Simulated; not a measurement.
# Sr15GdO16 with scf.occupations.width, scf.occupations.method changed

Computed with a plane-wave PAW code (scalar-relativistic, PAW set soft_2): PBE, collinear spin, 420 eV cutoff, k-mesh 2×2×2 shifted by half a step. These are the settings of the reference run.

Cell:

```
cell
1.0
    -5.1949    5.1949   -5.1949
     5.1949    5.1949    5.1949
     5.1949   -5.1949   -5.1949
Gd Sr O
1 15 16
Direct
  0.2496 0.5000 0.7503
  0.9999 0.7499 0.7498
  0.4996 0.5001 0.5001
  0.7494 0.9997 0.7498
  0.2498 0.7500 0.5001
  0.4996 0.2502 0.7499
  0.9999 0.0003 0.5000
  0.7500 0.5000 0.2501
  0.4995 0.7497 0.2493
  0.7503 0.2504 0.5002
  0.9999 0.5000 0.9996
  0.2498 0.0004 0.2502
  0.0000 0.2503 0.2504
  0.7494 0.7499 0.9997
  0.4995 0.9995 0.9996
  0.2499 0.2503 0.9998
  0.2499 0.7351 0.9849
  0.9996 0.0000 0.9999
  0.4853 0.7358 0.7500
  0.7497 0.2502 0.9998
  0.2496 0.0001 0.7500
  0.4840 0.5001 0.9845
  0.0149 0.2657 0.7498
  0.7498 0.7501 0.5000
  0.4995 0.0001 0.5000
  0.7497 0.5002 0.7500
  0.9997 0.7503 0.2500
  0.2497 0.2651 0.5148
  0.0140 0.4999 0.5143
  0.7497 0.0000 0.2500
  0.4994 0.2502 0.2498
  0.2496 0.5001 0.2499
```

The reference run of this cell is solved again as a single point with these keys changed:

| key | reference run | changed run |
| --- | --- | --- |
| scf.occupations.width | 0.02 | not typed |
| scf.occupations.method | gaussian | tetrahedron_uncorrected |

Problem. Does this change matter?

Solution. 

```
                                    quantity  reference run  changed run
energy, changed less reference (meV an atom)              0          1.1
                        largest force (eV/Å)           0.03         0.04
                        gap on the mesh (eV)           0.00         0.00
                     moment of the cell (μB)           7.50         6.57
```

The energy moves by 1.1 meV an atom (0.04 eV for the cell); most telling is the moment of the cell, from 7.50 to 6.57. It took 26 iterations.

Caveats: the reference run: Gd without a U keeps its half-filled shell, but its 4f levels lie too near the Fermi level; the reference run: a carrier lies in a band of the host or at its edge, so the energy may hold band filling; the reference run: open f or d shells may hold a state above the lowest; a single point, atoms not relaxed again.

Run times: 6 timed runs behind this took 0.83 s to 2.7 min of wall time each (median 4.7 s), on 8 threads of Arm Neoverse V1. Of these: PBE cell relaxation (2 atoms), 2 s; PBE phonon run, 4.7 s; PBE single point (32 atoms), 4.8 s; PBE relaxation (32 atoms), 2.7 min. Launch command: `dft run input.yaml --threads 8 --pin off --max-ram 14336MiB --backend cpu --events-out ev --progress --plain --runs-dir out`. The times give a sense of scale, and aren't a controlled comparison. The machines were shared, and the program was a development build.
